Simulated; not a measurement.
# Na2Te (database structure): how the settings move a single-point run

Aim: see which settings change the result for Na2Te (database structure), by how much, and at what cost.

The COD entry's cell or inner coordinates are ideal or old and differ from later refinements, so a difference from it is no clean test against experiment.

Computed with an electronic-structure code (reference: DFT PBE, plane waves, PAW, scalar-relativistic, no spin polarisation, unless a step's input says otherwise).

### Step 1. The structure to begin with

The structure is cubic, space group Fm-3m (No. 225). The conventional cell has a = 7.416 Å, b = 7.416 Å, c = 7.416 Å, α = 90.00°, β = 90.00°, γ = 90.00°. Around Na (site symmetry -43m) lie 4 Te at 3.21 Å. Te (site symmetry m-3m) has 8 Na at 3.21 Å as nearest neighbours.

Coordinates:

```
Na Te
1.0
     0.00000    3.70800    3.70800
     3.70800    0.00000    3.70800
     3.70800    3.70800    0.00000
Na Te
2 1
Direct
  0.25000 0.25000 0.25000
  0.75000 0.75000 0.75000
  0.00000 0.00000 0.00000
```

### Step 2. Baseline

Input file input.yaml:

```yaml
crystal:
  lattice:
    - [0.0, 3.707997, 3.707997]
    - [3.707997, 0.0, 3.707997]
    - [3.707997, 3.707997, 0.0]
  atoms:
    - { symbol: Na, position: [0.25, 0.25, 0.25] }
    - { symbol: Na, position: [0.75, 0.75, 0.75] }
    - { symbol: Te, position: [0.0, 0.0, 0.0] }
  symmetry: { tolerance: 0.0003 }
kpoints:
  mp_grid: { grid: [4, 4, 4], shift: [0, 0, 0] }
magnetization:
  spin_polarized: false
scf:
  occupations: { method: fermi_dirac }
hamiltonian:
  pseudopotentials: { kind: paw }
  xc: pbe
basis:
  ecutwfc: 420
output:
  forces: true
  stress: true
  eigenvalues: true
  write_density: true
  write_potential: true
  elf: true
  volumetric_format: npy
```

Run with:

```sh
$ dft run input.yaml --threads 1 --pin off --max-ram 2560MiB --backend cpu --events-out ev --progress --plain --runs-dir out
```

Output, cut to the lines that bear on the results:

```text
Warning: RAYON_NUM_THREADS=1 ignored (pool sized by the plan → 1); use --threads N
[...]
Pseudopotentials: kind: paw
Pseudopotential: Na, paw, valence charge 9, recommended cutoff 420 eV (normal), Na.paw
Pseudopotential: Te, paw, valence charge 16, recommended cutoff 420 eV (normal), Te.paw
Functional definition: PBE
[...]
Crystal: 3 atoms, lattice volume = 101.964 Å³
Basis set: ecut = 420 eV, 1989 PW (Γ), exchange–correlation on 72×72×72 points (8 copies of the dense FFT grid, shifted against one another)
Bands: 21, of which v1, the nominal top of the filled ones, is band 17 counted from 1 (16 counted from 0)
Symmetry: 48 space group operations
Space group: Fm-3m (ITA 225), of the structure as read, at distance tolerance 1.4e-3 Å
k-points: 8 of 64
[...]
SCF iter   1: F=—  HF=-9955.596874 eV  |F-HF|=—  |Δ(HF+E_count)|=         —  Δρ=4.86e-4  dr2=3.32e-4  ethr=1.77e-3  ⟨swp⟩=5.9  Hψ=776  notcnv=0
[...]
SCF iter   6: F=-9955.595631 eV  HF=-9955.595631 eV  |F-HF|=1.50e-8  |Δ(HF+E_count)|=   3.63e-7  Δρ=4.80e-6  dr2=2.69e-8  ethr=2.94e-10  ⟨swp⟩=9.6  Hψ=1148  notcnv=0
[...]
SCF converged after 6 iterations
Free energy (F): -9955.595631 eV
[...]
E sigma→0 (E₀):  -9955.595623 eV
Entropy (-TS):   -0.000016 eV (-0.005 meV/atom)
Fermi energy:    3.568154 eV
[...]
--- Forces (eV/Å), atoms counted from 1 ---
  atom   1  Na    -0.00000000     0.00000000    -0.00000000
  atom   2  Na     0.00000000     0.00000000    -0.00000000
  atom   3  Te    -0.00000000     0.00000000     0.00000000
[...]
--- Stress (GPa, compression-positive) ---
       -0.591993      -0.000000      -0.000000
       -0.000000      -0.591993       0.000000
        0.000000      -0.000000      -0.591993
  P = ⅓ Tr σ = -0.5920 GPa (-5.920 kbar)
--- Band table (eV; the first three rows and the last of 8) ---
  k-point 0: bands = ["-48.6960", "-48.6940", "-32.1229", "-32.1229", "-32.1229", "-32.1177", "-32.1177", "-20.6214", "-20.6214", "-20.6214", "-20.6057", "-20.6057", "-20.6057", "-6.6194", "2.4687", "2.4687", "2.4687", "4.4095", "8.0914", "8.0914", "8.0914"]
[...]
```

Wall time 0.93 s (1 thread of Intel Xeon 6975P-C (Granite Rapids), shared host); peak memory 0.46 GiB.

### Step 3. Changing settings: mp_grid.shift [0.5, 0.5, 0.5], occupations.method tetrahedron

input.yaml, as its differences from that of step 2:

```diff
@@ -11,3 +11,3 @@
 kpoints:
-  mp_grid: { grid: [4, 4, 4], shift: [0, 0, 0] }
+  mp_grid: { grid: [4, 4, 4], shift: [0.5, 0.5, 0.5] }
 magnetization:
@@ -15,3 +15,3 @@
 scf:
-  occupations: { method: fermi_dirac }
+  occupations: { method: tetrahedron }
 hamiltonian:
```

Run with:

```sh
$ dft run input.yaml --threads 1 --pin off --max-ram 2560MiB --backend cpu --events-out ev --progress --plain --runs-dir out
```

Output, cut to the lines that bear on the results:

```text
Warning: output.forces, output.stress, relax.cell or npt_langevin: where a Kohn–Sham band that disperses or a degenerate level is filled in part under the method tetrahedron, the forces or the stress that this run publishes need not agree with its energy (scf.occupations.method in the [...]
Warning: crystal.symmetry: narrowed to the stabiliser of the k-point mesh — unitary ops 48 → 12; excluded 36 operations that carry a point of the 4×4×4 mesh (shift [0.5, 0.5, 0.5]) off the mesh (the run samples exactly the mesh kpoints.mp_grid names, as under crystal.symmetry.detect: [...]
Warning: RAYON_NUM_THREADS=1 ignored (pool sized by the plan → 1); use --threads N
band count auto-derived: 22 (N_el = 34.0; filled up to band 17; 21 by the electrons, moments and atoms)
[...]
[... 4 set-up lines as earlier in the session ...]
[...]
Crystal: 3 atoms, lattice volume = 101.964 Å³
Basis set: ecut = 420 eV, 1989 PW (Γ), exchange–correlation on 72×72×72 points (8 copies of the dense FFT grid, shifted against one another)
Bands: 22, of which v1, the nominal top of the filled ones, is band 17 counted from 1 (16 counted from 0)
Symmetry: 12 space group operations
k-points: 10 of 64
[...]
SCF iter   1: F=—  HF=-9955.604110 eV  |F-HF|=—  |Δ(HF+E_count)|=         —  Δρ=5.77e-4  dr2=5.87e-4  ethr=1.77e-3  ⟨swp⟩=6.5  Hψ=1075  notcnv=0
[...]
SCF iter   6: F=-9955.602835 eV  HF=-9955.602835 eV  |F-HF|=4.15e-8  |Δ(HF+E_count)|=   4.30e-7  Δρ=7.10e-6  dr2=6.34e-8  ethr=2.94e-10  ⟨swp⟩=7.8  Hψ=1566  notcnv=0
[...]
SCF converged after 6 iterations
Stability not checked: this state was not tested for a lower state beside it, because cold or Methfessel-Paxton smearing, or corrected tetrahedra, fill the levels in a way that the test cannot read (fill_not_monotonic; see scf.lower_state_search)
Free energy (F): -9955.602835 eV
[...]
E sigma→0 (E₀):  -9955.602835 eV
Fermi energy:    2.432625 eV
[...]
--- Forces (eV/Å), atoms counted from 1 ---
  atom   1  Na     0.00002784     0.00002784     0.00002784
  atom   2  Na    -0.00002784    -0.00002784    -0.00002784
  atom   3  Te    -0.00000000     0.00000000     0.00000000
[...]
--- Stress (GPa, compression-positive) ---
       -0.610649      -0.022653      -0.022653
       -0.022653      -0.610649      -0.022653
       -0.022653      -0.022653      -0.610649
  P = ⅓ Tr σ = -0.6106 GPa (-6.106 kbar)
--- Band table (eV; the first three rows and the last of 10) ---
[... band rows left out ...]
[...]
```

Wall time 1.2 s (1 thread of Intel Xeon 6975P-C (Granite Rapids), shared host); peak memory 0.47 GiB.

Changing the k-point mesh and smearing moves the energy by -2.4 meV/atom (σ→0 values), and the gap on the mesh goes from 1.94 to 2.44 eV. More than one kind of setting changed, and this run alone doesn't tell their shares apart. A gap read on a mesh depends on which points the mesh holds, and a coarse mesh shifts the density too.

### Step 4. Changed: dr2_threshold 1.0e-11

input.yaml, as its differences from that of step 2:

```diff
@@ -16,2 +16,3 @@
   occupations: { method: fermi_dirac }
+  convergence: { dr2_threshold: 1.0e-11 }
 hamiltonian:
@@ -25,5 +26 @@
   eigenvalues: true
-  write_density: true
-  write_potential: true
-  elf: true
-  volumetric_format: npy
```

Run with:

```sh
$ dft run input.yaml --threads 1 --pin off --max-ram 2560MiB --backend cpu --events-out ev --progress --plain --runs-dir out
```

Output, cut to the lines that bear on the results:

```text
Warning: RAYON_NUM_THREADS=1 ignored (pool sized by the plan → 1); use --threads N
[...]
[... 4 set-up lines as earlier in the session ...]
[...]
Crystal: 3 atoms, lattice volume = 101.964 Å³
Basis set: ecut = 420 eV, 1989 PW (Γ), exchange–correlation on 72×72×72 points (8 copies of the dense FFT grid, shifted against one another)
Bands: 21, of which v1, the nominal top of the filled ones, is band 17 counted from 1 (16 counted from 0)
[... 2 set-up lines as earlier in the session ...]
k-points: 8 of 64
[...]
SCF iter   1: F=—  HF=-9955.596874 eV  |F-HF|=—  |Δ(HF+E_count)|=         —  Δρ=4.86e-4  dr2=3.32e-4  ethr=1.77e-3  ⟨swp⟩=5.9  Hψ=776  notcnv=0
[...]
SCF iter   9: F=-9955.595631 eV  HF=-9955.595631 eV  |F-HF|=3.64e-12  |Δ(HF+E_count)|=  1.09e-11  Δρ=2.46e-8  dr2=5.72e-13  ethr=1.00e-12  ⟨swp⟩=5.6  Hψ=648  notcnv=0
[...]
SCF converged after 9 iterations
Free energy (F): -9955.595631 eV
[...]
E sigma→0 (E₀):  -9955.595623 eV
Entropy (-TS):   -0.000016 eV (-0.005 meV/atom)
Fermi energy:    3.568119 eV
[...]
--- Forces (eV/Å), atoms counted from 1 ---
  atom   1  Na     0.00000000    -0.00000000    -0.00000000
  atom   2  Na     0.00000000    -0.00000000    -0.00000000
  atom   3  Te    -0.00000000     0.00000000    -0.00000000
[...]
--- Stress (GPa, compression-positive) ---
       -0.591868       0.000000      -0.000000
       -0.000000      -0.591868       0.000000
        0.000000      -0.000000      -0.591868
  P = ⅓ Tr σ = -0.5919 GPa (-5.919 kbar)
--- Band table (eV; the first three rows and the last of 8) ---
  k-point 0: bands = ["-48.6959", "-48.6939", "-32.1225", "-32.1225", "-32.1225", "-32.1173", "-32.1173", "-20.6213", "-20.6213", "-20.6213", "-20.6056", "-20.6056", "-20.6056", "-6.6193", "2.4687", "2.4687", "2.4687", "4.4094", "8.0914", "8.0914", "8.0914"]
[...]
```

Wall time 0.91 s (1 thread of Intel Xeon 6975P-C (Granite Rapids), shared host); peak memory 0.46 GiB.

With the changed convergence setting the energy agrees within 0.5 meV/atom.

### Step 5. A run with other settings

input.yaml, as its differences from that of step 2:

```diff
@@ -16,2 +16,4 @@
   occupations: { method: fermi_dirac }
+  convergence: { dr2_threshold: -1.0e-06 }
+  max_iter: 50
 hamiltonian:
@@ -25,5 +27 @@
   eigenvalues: true
-  write_density: true
-  write_potential: true
-  elf: true
-  volumetric_format: npy
```

Run with:

```sh
$ dft run input.yaml --threads 1 --pin off --max-ram 2560MiB --backend cpu --events-out ev --progress --plain --runs-dir out
```

Output:

```text
Error: invalid value for `scf.convergence.dr2_threshold`: must be finite and > 0; got -0.000001 eV
```

Run time: 0.01 s. Hardware: 1 thread of Intel Xeon 6975P-C (Granite Rapids), shared host; peak memory 0.12 GiB.

### Step 6. Why it ended so

The program refused the input before any cycle. Its message: «invalid value for `scf.convergence.dr2_threshold`: must be finite and > 0; got -0.000001 eV»

In the input, scf.convergence.dr2_threshold is -1.0e-06. The program checks this value's range before starting, and it fails the check.

Fix: delete scf.convergence.dr2_threshold (the default then holds).

### Step 7. Side by side

```tsv
run	ending	energy change	pressure (GPa)	gap (eV)	force (eV/Å)	cycles	time
reference	converged	0	-0.6	1.94	0.00	6	0.93 s
1: mp_grid.shift [0.5, 0.5, 0.5], occupations.method tetrahedron	converged	-2.4 meV/atom (σ→0)	-0.6	2.44	0.00	6	1.2 s
2: dr2_threshold 1.0e-11	converged	0.0 meV/atom	-0.6	1.94	0.00	9	0.91 s
3: dr2_threshold -1.0e-06	refused	-	-	-	-	-	0.01 s
```

Times don't compare one to one where runs were asked for different outputs or read a saved state (see the inputs); cycles may leave out searches for a lower state.

Residual by cycle in the longest SCF loop of each run; runs are numbered as in the table. The quantity is the density residual dr2, in eV.

```tsv
cycle	reference	run 1	run 2
1	3.3e-4	5.9e-4	3.3e-4
2	8.7e-5	1.3e-4	8.7e-5
3	5.7e-6	1.2e-5	5.7e-6
4	1.2e-6	1.8e-6	1.2e-6
5	1.8e-7	4.2e-7	1.8e-7
6	2.7e-8	6.3e-8	2.7e-8
7	-	-	1.0e-10
8	-	-	1.8e-11
9	-	-	5.7e-13
```

The gap spans 1.94 to 2.44 eV over the reference and the converged variants (gaps read on unlike meshes, which can miss the band edges). The gap of the reference lacks spin-orbit coupling, though the cell holds Te. 1 of the 3 altered inputs did not end normally.

These are semilocal Kohn-Sham gaps, which aren't the measured quantity. Such gaps usually fall short of the measured ones; spin-orbit coupling, left out here, narrows gaps with Te, so the two errors partly cancel.
